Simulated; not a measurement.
This input for EuZnGe was spoiled on purpose:

```yaml
crystal:
  lattice:
    - [4.358993255722, 2.8867571688e-11, 0.0]
    - [-2.179496627886, 3.774998894366, 0.0]
    - [0.0, 0.0, 8.7694069604]
  atoms:
    - { symbol: Eu, position: [0.0, 0.0, 0.5], spin: 2.0 }
    - { symbol: Eu, position: [0.0, 0.0, 0.0], spin: 7.0 }
    - { symbol: Ge, position: [0.6666666666667, 0.3333333333333, 0.25] }
    - { symbol: Ge, position: [0.3333333333333, 0.6666666666667, 0.75] }
    - { symbol: Zn, position: [0.6666666666667, 0.3333333333333, 0.75] }
    - { symbol: Zn, position: [0.3333333333333, 0.6666666666667, 0.25] }
basis:
  ecutwfc: 420
  ecutrho_ratio: 4
kpoints:
  mp_grid: { grid: [6, 6, 4] }
hamiltonian:
  xc: pbe
  hubbard: { sites: [{ species: Eu, l: f, u_eff: 6.0 }] }
scf:
  occupations: { method: gaussian, width: 0.05 }
  max_iter: 100
output:
  forces: true
  stress: true
```

Launched as:
```sh
dft run input.yaml --threads 4 --pin off --max-ram 7168MiB --backend cpu --events-out ev --progress --plain --runs-dir out
```

Question: What is wrong with it?

Answer: A moment without spin polarisation. Against the sound input: magnetization: {"spin_polarized": true} → null; crystal.atoms[0].spin: 2.0 (the cap on iterations is only a precaution).

What the program printed:

```
Error: inconsistent input (magnetization.spin_polarized): false but per-atom `spin:`, `per_species`, `initial_magnetization`, `magnetic_field`, or `spin_locking` is set
```

The input was refused before any iteration. Run time: 0.02 s on 4 threads of Arm Neoverse V2, with other jobs on the host, peak memory 0.031 GiB. The run before the change (PBE+U (U_eff = 6 eV on Eu 4f), 420 eV, 6×6×4 mesh) gave:

| run | P (GPa) | gap on the mesh (eV) | cell moment (μB) | largest force component (eV/Å) |
| --- | --- | --- | --- | --- |
| sound | 0.0 | metal | 14.12 | 0.000 |

The chain of runs began from a structure of the Materials Project database, expanded in volume; all values here are this work's own. Such entries can be computed or ordered models and not known phases.

Of that run: The run wasn't fully tested for a lower electronic state.
